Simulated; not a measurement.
## Levels of theory for HBr (Cmc2_1)

All numbers come from an electronic-structure code. No magnetic order and no zero-point or thermal motion.

The cell is a 4-atom cell of HBr started from a crystallographic database with hydrogen sites as listed; cell and atoms were relaxed with r2SCAN+rVV10. The symmetry is Cmc2_1 (No. 36, orthorhombic); conventional cell a = 6.113 Å, b = 5.226 Å, c = 5.383 Å, 21.49 Å³ an atom. Around H lie 1 Br at 1.45 Å; around Br lie 1 H at 1.45 Å.

```xyz
4
Lattice="3.0563 -2.6130 0.0000 3.0563 2.6130 0.0000 0.0000 0.0000 5.3828" Properties=species:S:1:pos:R:3 pbc="T T T"
H     3.0563   -2.3000    0.9923
H     3.0563    2.3000    3.6836
Br    3.0563   -1.2684   -0.0287
Br    3.0563    1.2684    2.6627
```

Gaps on the r2SCAN+rVV10 cell, each the least over its mesh and the special points:

| level | k mesh | gap (eV) | kind | edges | least direct gap (eV) | rough cost |
| --- | --- | --- | --- | --- | --- | --- |
| LDA | 6×6×6 | 4.22 | direct | Γ | 4.22 | 3 core-seconds |
| PBE | 6×6×6 | 4.61 | direct | Γ | 4.61 | 4 core-seconds |
| PBE+SOC | 6×6×6 | 4.54 | direct | Γ | 4.54 | 12 core-seconds |
| r2SCAN | 6×6×6 | 5.24 | direct | Γ | 5.24 | 7 core-seconds |
| HSE06 | 4×4×4 | 5.93 | direct | Γ | 5.93 | 60 core-seconds |
| HSE06+SOC | 4×4×4 | 5.84 | direct | Γ | 5.84 | 4 core-minutes |
| DDH-PBE0 | 4×4×4 | 7.40 | direct | Γ | 7.40 | 70 core-seconds |
| PBE0 | 4×4×4 | 6.65 | direct | Γ | 6.65 | 50 core-seconds |
| LC-ωPBE | 4×4×4 alone | 11.25 | direct | Γ | 11.25 | 30 core-seconds |
| Hartree-Fock | 4×4×4 | 12.87 | direct | Γ | 12.87 | 80 core-seconds |
| G0W0@PBE (256 empty bands, 120 eV, 4×4×4) | 4×4×4 | 7.18 | – | Γ (mesh) | – | 2.1 core-minutes |
| G0W0@PBE (637 empty bands, 220 eV, 4×4×4) | 4×4×4 | 7.28 | – | Γ (mesh) | – | 20 core-minutes |

PBE: smearing of 0.02 eV; the others have fixed occupations.
Wave cutoffs: 420 eV, 500 eV (r2SCAN).
A mesh marked alone had no extra points solved.
The G0W0 gap is PBE's gap over the path plus the quasiparticle shift read on the mesh. G0W0 values are finite-basis, finite-mesh values.
Costs come from shared machines and give only the order; PBE's includes the band path. The runs had 2 threads of AMD EPYC 9R45 96-Core Processor (Zen 5), on a shared host.

The HSE06 gap is direct at Γ: 5.93 eV. Spin-orbit coupling changes the PBE gap by -0.07 eV, to 4.54 eV. Spin-orbit coupling changes the HSE06 gap by -0.09 eV, to 5.84 eV.

r2SCAN covers 48 % of the step from PBE to HSE06, while HSE06 needs about 8 times r2SCAN's cost (on a coarser mesh). For gaps to 0.1 eV, spin-orbit coupling (up to 0.09 eV here) is at the margin. All these functionals give a gap of the same kind, direct.

r2SCAN (ground state on 6×6×4): The electronic dielectric tensor ε∞ is 2.41, 2.95 and 3.09 along x, y and z. Born charges, averaged over directions: H +0.54, Br -0.54 e. PBE (ground state on 6×6×4): The clamped-ion dielectric constant comes out as 2.48, 3.08 and 3.23 along x, y and z. Born charges, averaged over directions: H +0.53, Br -0.53 e.

Only the levels marked +SOC include spin-orbit coupling.

The meshes of the hybrids are coarse, so their gaps aren't converged to the digits shown.
